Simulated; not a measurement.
## K₃SO₄F: Field gradients at the nuclei

The cell is a Materials Project structure (computed, not necessarily an observed phase), taken as it stands.

Space group I4/mcm (No. 140); a = 7.3900, c = 11.0643 Å.

```
site  Wyckoff  site symmetry       x       y       z
  K1       8h           m.2m  0.6930  0.1930  0.0000
  K2       4a            422  0.0000  0.0000  0.7500
   S       4b           -42m  0.0000  0.5000  0.2500
   O      16l            ..m  0.6163  0.8837  0.1712
   F       4c          4/m..  0.0000  0.0000  0.5000
```

One atom of each set is listed; the run and its k-mesh use a cell of 18 atoms with edges of 7.61, 7.61, 7.61 Å.

Level of theory: DFT, PBE, plane waves and PAW, scalar-relativistic, 420 eV cutoff, Γ-centred 5×5×5 k-points, Fermi–Dirac smearing 0.02 eV.

C_Q = eQV_zz/h, which is 24.18 MHz for Q = 1 b and V_zz = 10²¹ V/m²; η = (V_xx − V_yy)/V_zz.

⁴¹K: I = 3/2, Q = 73.40 mb; ³³S: I = 3/2, Q = -69.40 mb; ¹⁷O: I = 5/2, Q = -25.58 mb. Q values from Pyykkö, Mol. Phys. 116, 1328 (2018).

Question: Which values are expected at the nuclei?

Answer: 

```tsv
site	atoms	first shell	V_xx, V_yy, V_zz (10²¹ V/m²)	η	C_Q (MHz)
K1	4	2 F at 2.68 Å, 6 O at 2.75–3.02 Å	0.54, 1.30, -1.84	0.41	-3.27
K2	2	2 F at 2.77 Å, 8 O at 3.09 Å	0.66, 0.66, -1.32	0.00	-2.35
S	2	4 O at 1.50 Å	0.11, 0.11, -0.22	0.00	0.364
O	8	1 S at 1.50 Å; also 5 K at 2.75–3.09 Å	-6.21, -6.98, 13.19	0.06	-8.16
F	2	6 K at 2.68–2.77 Å	-0.18, -0.18, 0.35	0.00	–
```

An axis of threefold or higher order runs through K2, S and F, so V_zz lies along it and η is zero. At O V_zz points along its bond to S (within 2°).

F has no stable isotope with a ground-state quadrupole moment in the table, so no C_Q is given.

The run took 14 s of wall time (14 s of CPU time) and 0.8 GiB at its peak, on 1 thread of AMD EPYC 9R45 96-Core Processor (Zen 5) (x86_64; 32 cores open to the job, memory cap 2.5 GiB, no GPU), a shared host with a load of 0.4 a core.
